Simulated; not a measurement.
**PtPb: do energies and stresses tell the same story?**

These are results of an electronic-structure code, DFT PBE, scalar-relativistic, plane waves, PAW, not measurements.

Plane waves to 420 eV, a k mesh through Γ of 12×12×6 on the computed 4-atom cell and Gaussian smearing (0.10 eV); no spin polarisation.

Relaxed cell: P6_3/mmc, a = 3.859 Å, b = 3.859 Å, c = 7.286 Å, α = 90.00°, β = 90.00°, γ = 120.00°, 4 atoms in the primitive cell. Whether it is the stable form of this composition wasn't checked.

Energies at zero smearing and pressures from the stress tensor, at volumes with shape and atoms relaxed:
```tsv
V (Å³/atom)	E − E(first) (meV/atom)	P (GPa)
20.677	0.00	11.31
21.382	-42.82	8.09
22.087	-70.99	4.85
22.792	-86.48	2.30
23.496	-91.49	0.01
24.201	-87.30	-1.92
24.906	-75.28	-3.60
25.846	-48.54	-5.50
```

Problem. Check P = −dE/dV between neighbouring volumes, and get the bulk modulus from the pressures alone.

Solution. With 1 eV/Å³ = 160.2 GPa:
```csv
middle V (Å³/atom),−ΔE/ΔV (GPa),mean P (GPa)
21.029,9.733,9.699
21.734,6.402,6.470
22.439,3.521,3.573
23.144,1.139,1.151
23.849,-0.952,-0.956
24.554,-2.734,-2.757
25.376,-4.558,-4.549
```

The two differ by 0.07 GPa at most. The mean of two end pressures misses the average over a step by about ΔV² P″/12, up to 0.06 GPa here; with that taken off 0.08 GPa remains, from the smearing term (the stress is the derivative of the free energy), the finite cutoff, the mesh or the relaxation's tolerance. Around V = 23.496 Å³/atom, the two neighbours give B = −V ΔP/ΔV = 23.496 × 4.21 / 1.410 = 70.2 GPa, against B0 = 69.4 GPa from the Birch–Murnaghan fit of the energies.

Spin–orbit coupling is left out, which can shift energies with elements as heavy as these.

Cost: 9 runs of about 6.7 core-minutes in all, on Intel Xeon Platinum 8488C (Sapphire Rapids) (shared hosts).